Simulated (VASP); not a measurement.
# BaF₂: G0W0 on PBE, by volume over the given one and cell

BaF₂, Fm-3m (no. 225), 3 atoms in the cell. PBE, GW; PAW potentials Ba_sv_GW, F_GW (PBE set).

| Volume over the given one | Cell | Quasiparticle gap on the mesh (eV) | Gap of the starting point on the mesh (eV) | Quasiparticle gap at the zone centre (eV) | Starting gap at the zone centre (eV) | Correction of the gap between the band edges on the mesh (eV) | Time (s) |
|---|---|---|---|---|---|---|---|
| 0.94 | scale = 0.94 | 9.81 | 7.18 | 9.89 | 7.24 | 2.64 | 40 |
| 0.97 | scale = 0.97 | 9.70 | 7.04 | 9.75 | 7.07 | 2.67 | 39 |
| 1 | as given | 9.59 | 6.90 | 9.62 | 6.92 | 2.69 | 42 |
| 1.03 | scale = 1.03 | 9.48 | 6.76 | 9.49 | 6.77 | 2.72 | 46 |

Limits: the gaps are those between levels on the mesh, so a band edge that lies off it isn't seen; an odd mesh misses the points of the zone boundary, where band edges often lie.

## Input of the first row

INCAR.step1:
```
PREC = Accurate
ENCUT = 600
ISMEAR = 0
SIGMA = 0.05
LASPH = True
LREAL = False
GGA = PE
ALGO = Normal
EDIFF = 1E-8
NELM = 150
LWAVE = True
LCHARG = False
KPAR = 4
```

INCAR.step2, as INCAR.step1 but for:
```
- ALGO = Normal
- NELM = 150
+ ALGO = Exact
+ NELM = 1
+ ISTART = 1
+ NBANDS = 200
+ LOPTICS = True
```

INCAR.step3:
```
PREC = Accurate
ENCUT = 600
ISMEAR = 0
SIGMA = 0.05
LASPH = True
LREAL = False
GGA = PE
ALGO = EVGW0
NBANDS = 200
NBANDSGW = 16
ENCUTGW = 130
NOMEGA = 48
PRECFOCK = Fast
ISTART = 1
LWAVE = False
LCHARG = False
NELMGW = 1
KPAR = 4
```

KPOINTS:
```
k-points
0
Gamma
  3 3 3
```

POSCAR:
```
BaF2
1.0
    0.0000000000      3.0367659163      3.0367659163
    3.0367659163      0.0000000000      3.0367659163
    3.0367659163      3.0367659163      0.0000000000
Ba F
1 2
Direct
    0.0000000000      0.0000000000      0.0000000000
    0.7500000000      0.7500000000      0.7500000000
    0.2500000000      0.2500000000      0.2500000000
```

Commands (each step's output is kept before the next begins):
```
cat potpaw_PBE.64/Ba_sv_GW/POTCAR potpaw_PBE.64/F_GW/POTCAR > POTCAR
cp INCAR.step1 INCAR
mpirun -np 4 vasp_std > vasp.out
cp INCAR.step2 INCAR
mpirun -np 4 vasp_std > vasp.out
cp INCAR.step3 INCAR
mpirun -np 4 vasp_std > vasp.out
```

VASP 6.6.1 took 40 s on 4 cores (Intel Xeon 6975P-C (Granite Rapids)), a shared host.
